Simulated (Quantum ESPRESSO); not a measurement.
# CrClO under changes of volume

One of the cells (16.348 Å³/atom); the others are scaled copies at fixed shape and fractional positions:

```
CELL_PARAMETERS angstrom
3.19008 0.00000 0.00000
0.00000 3.86656 0.00000
0.00000 0.00000 7.95246
ATOMIC_POSITIONS crystal
Cr 0.50000 0.50000 0.89396
Cr 0.00000 0.00000 0.10604
Cl 0.50000 0.00000 0.31858
Cl 0.00000 0.50000 0.68142
O 0.00000 0.50000 0.05218
O 0.50000 0.00000 0.94782
```

The cell is a database's computed one.

| Property | Result |
| --- | --- |
| Program | Quantum ESPRESSO 7.5 |
| Functional | LDA |
| Potentials or basis | GBRV 1.5 LDA |
| Cutoff | 612 eV |
| Density cutoff | 4898 eV |
| k mesh | 6 × 5 × 3 |
| Occupations | fermi-dirac, width 0.05 eV |
| Spin | collinear spin, ferromagnetic start |
| Starting moments | [3.0, 3.0, 0.0, 0.0, 0.0, 0.0] μB |

| volume (Å³/atom) | energy over the lowest point (meV/atom) | pressure (GPa) | gap on the mesh (eV) | largest force (eV/Å) |
| --- | --- | --- | --- | --- |
| 15.368 | 0.00 | 0.9 | 0.45 | 0.202 |
| 15.694 | 0.80 | -1.8 | 0.44 | 0.072 |
| 16.021 | 6.83 | -4.2 | 0.42 | 0.243 |
| 16.348 | 17.51 | -6.4 | 0.39 | 0.440 |
| 16.675 | 32.34 | -8.3 | 0.37 | 0.622 |
| 17.002 | 50.86 | -10.0 | 0.34 | 0.789 |
| 17.329 | ? | ? | ? | ? |

Question: What does the run at 17.329 Å³/atom give?

Answer: Energy over the lowest point 72.66 meV/atom; pressure -11.5 GPa; gap on the mesh 0.32 eV; largest force 0.943 eV/Å.

Worked out: A Birch-Murnaghan fit of order 3 (a polynomial in V^(-2/3)) to the other rows has its minimum at 15.48 Å³/atom with B0 = V·E''(V) = 131 GPa and B' = 4.5 at fixed shape and positions, which overstates the stiffness. It gives 72.66 meV/atom at 17.329 Å³/atom, against the run's 72.66, and -dE/dV = -11.4 GPa, against -11.5. A parabola through the other rows of the gap, of slope -1.8 eV per unit of ln V there, extrapolates to 0.31 eV, against the run's 0.32.

Energies are extrapolated to zero smearing.

Caveats: an odd mesh through Γ misses points on the zone boundary, where band edges often lie; only a ferromagnetic start was run, and an antiferromagnetic order may lie lower in energy.

Timing: 7 timed runs behind this (LDA single point; inputs of 6 atoms) took 60 to 77 s of wall time each (median 69 s), on 2 MPI ranks of Arm Neoverse V2. Launch command: `OMP_NUM_THREADS=1 mpirun -n 2 pw.x -nk 2 -in pw.in > pw.out`. The hosts were shared, so the times are rough.
